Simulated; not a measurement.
**In2O3 — field gradients at the nuclei**

The cell is a Materials Project structure (computed, not necessarily an observed phase) whose atoms were relaxed with PBE, the cell held.

Space group R-3c:H (No. 167); a = 5.5162, c = 14.5911 Å, γ = 120.00°.

| site | Wyckoff | site symmetry | x | y | z |
| --- | --- | --- | --- | --- | --- |
| In | 12c | 3. | 0.0000 | 0.0000 | 0.1423 |
| O | 18e | .2 | 0.6296 | 0.9630 | 0.9167 |

One atom of each set is listed; the run and its k-mesh use a cell of 10 atoms with edges of 5.81, 5.81, 5.81 Å.

All values are calculated (DFT, PBE, plane waves and PAW, scalar-relativistic, 420 eV cutoff, Γ-centred 6×6×6 k-points, Fermi–Dirac smearing 0.01 eV), not measured.

V_zz is the principal component of the electric field gradient with the largest magnitude, η = (V_xx − V_yy)/V_zz and C_Q = eQV_zz/h.

¹¹⁵In: I = 9/2, Q = 772.0 mb; ¹⁷O: I = 5/2, Q = -25.58 mb. Q values from Pyykkö, Mol. Phys. 116, 1328 (2018).

```tsv
site	atoms	first shell	V_zz (10²¹ V/m²)	η	C_Q (MHz)
In	4	6 O at 2.13–2.27 Å	4.64	0.00	86.5
O	6	4 In at 2.13–2.27 Å	-4.52	0.55	2.80
```

An axis of threefold or higher order runs through In, so V_zz lies along it and η is zero.

At this cell the PBE pressure is 5 GPa, so with PBE the cell would grow if it were relaxed. The entry's cell may itself be off. Without spin–orbit coupling (the program notes it for In) the gradients can shift by some per cent, and by up to a factor of two, as the program warns.

The relaxation (3 steps) took 36 s of wall time (36 s of CPU time) and 0.51 GiB at its peak, on 1 thread of Arm Neoverse V2 (aarch64; 8 cores open to the job, memory cap 3.0 GiB, no GPU), a shared host with a load of 0.4 a core.
